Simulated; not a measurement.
# PbSeO4: Field gradients at the nuclei

The cell is an entry of the Crystallography Open Database (COD), its atoms then relaxed with PBE in this cell.

Space group Pnma (No. 62); a = 8.5920, b = 5.6300, c = 7.1290 Å.

```csv
site,Wyckoff,site symmetry,x,y,z
Pb,4c,.m.,0.1890,0.2500,0.1782
Se,4c,.m.,0.0623,0.2500,0.6824
O9,4c,.m.,0.8898,0.2500,0.5807
O13,4c,.m.,0.2113,0.2500,0.5332
O17,8d,1,0.0776,0.0077,0.8167
```

One atom of each set is listed.

The numbers come from a DFT calculation (PBE, plane waves and PAW, scalar-relativistic, 420 eV cutoff, Γ-centred 3×4×4 k-points, Fermi–Dirac smearing 0.02 eV).

C_Q = eQV_zz/h, which is 24.18 MHz for Q = 1 b and V_zz = 10²¹ V/m²; η = (V_xx − V_yy)/V_zz.

17O: I = 5/2, Q = -25.58 mb. Q values from Pyykkö, Mol. Phys. 116, 1328 (2018).

| site | atoms | first shell | V_xx, V_yy, V_zz (10²¹ V/m²) | η | C_Q (MHz) |
| --- | --- | --- | --- | --- | --- |
| Pb | 4 | 6 O at 2.53–2.71 Å; also 2 O at 3.07 Å | -2.57, -9.01, 11.58 | 0.56 | – |
| Se | 4 | 4 O at 1.65–1.67 Å | -0.18, -0.22, 0.40 | 0.11 | – |
| O9 | 4 | 1 Se at 1.65 Å; also 1 Pb at 2.53 Å | -8.35, -9.15, 17.50 | 0.05 | -10.8 |
| O13 | 4 | 1 Se at 1.66 Å; also 3 Pb at 2.54–3.12 Å | -7.03, -9.63, 16.65 | 0.16 | -10.3 |
| O17 | 8 | 1 Se at 1.67 Å; also 3 Pb at 2.66–3.07 Å | -7.51, -8.59, 16.10 | 0.07 | -9.96 |

At O9, O13 and O17 V_zz points along its bond to Se (within 2°) in each case.

Pb, Se have no stable isotope with a ground-state quadrupole moment in the table, so no C_Q is given.

At this cell the principal stresses reach 5 GPa in size with PBE, which can matter for small gradients. Spin–orbit coupling is left out, which by the program's warning shifts gradients at and beside heavy atoms such as Pb by some per cent, and by up to a factor of two. The database positions were far from equilibrium, so the relaxed structure may not be the compound's real one.

The relaxation (7 steps) took 6.1 min of wall time (6.1 min of CPU time) and 1.1 GiB at its peak, on 1 thread of Arm Neoverse V1 (aarch64; 8 cores open to the job, memory cap 3.0 GiB, no GPU), a shared host with a load of 0.3 a core.
